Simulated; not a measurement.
**A point defect in LiH**

Theory: DFT PBE, scalar-relativistic, plane waves, PAW. Run with 420 eV cutoff, 2×2×2 k-mesh, shifted by half a step, Gaussian smearing of 0.01 eV, collinear spin.

Host crystal, relaxed:

```
Li H
1.0
     0.00000    2.00355    2.00355
     2.00355    0.00000    2.00355
     2.00355    2.00355    0.00000
Li H
1 1
Direct
  0.00000 0.00000 0.00000
  0.50000 0.50000 0.50000
```

Supercell of 32 atoms, rows in host cell vectors: 1 -3 1; -3 1 1; 1 1 -3. Atoms relax at the host's cell, keeping the symmetry that the supercell leaves at the site. The cell is small, so energies carry finite-size errors of tenths of an eV. The host's Kohn–Sham gap is 2.98 eV. Atoms are taken from and returned to the elements' standard states. Charged cells are corrected for image charges with the computed static dielectric tensor (mean 14.9) and aligned with the host's potential at far atoms (alignment terms reach 0.71 eV; the program doubts the alignment in some charges, where it is up to 0.71 eV). No band-filling term is added, and the Fermi level counts from the host's valence band top.

Starting moments were lost in some runs.

The defect is a foreign atom on a H site at (0.500, 0.500, 0.500) of the host cell.

```tsv
charge	E_f at the valence band top (eV)	over the neutral state (eV)	moment (μB)	largest move (Å)	atoms near the site
+1	3.85	-1.27	0.50	0.27	6 Li at 2.27 Å
0	5.13	0.00	1.00	0.23	6 Li at 2.23 Å
-1	7.16	2.03	0.00	0.19	6 Li at 2.19 Å
```

Among the charges computed the stable one is +1 at the valence band top, changing to 0 at 1.27 eV, changing to -1 at 2.03 eV. In charge +1, 0 the cell has partly filled bands: a level of the defect may be part filled, the carrier may sit in the host's bands, or levels may cross between the k points, so transitions that involve it are doubtful. Fractional moments come from partly filled bands of the small cell.

Task: Which element is it? Judge by the nearest distance in charge 0 and covalent radii.
A. Mo
B. Rb
C. Ni
D. Zr
E. Rh

Result: C. The nearest neighbour is Li at 2.23 Å, and the summed covalent radii with Li are 2.82 Å for Mo, 2.52 Å for Ni, 3.48 Å for Rb, 2.70 Å for Rh, 3.03 Å for Zr, so Ni fits best. Bonds can miss such sums by a tenth of an ångström or more.

Cost: 7 of the runs behind this took 1.2 to 17 s of wall time each (median 9.1 s), on 1 to 4 threads of Arm Neoverse V2 or Intel Xeon Platinum 8488C (Sapphire Rapids), where recorded. Of these: PBE single point, 1.2 s on 4 threads; PBE relaxation (3 runs), 9.1 to 13 s each on 4 threads. This isn't a like-for-like benchmark. Some machines were shared with other jobs. The program was a development build.
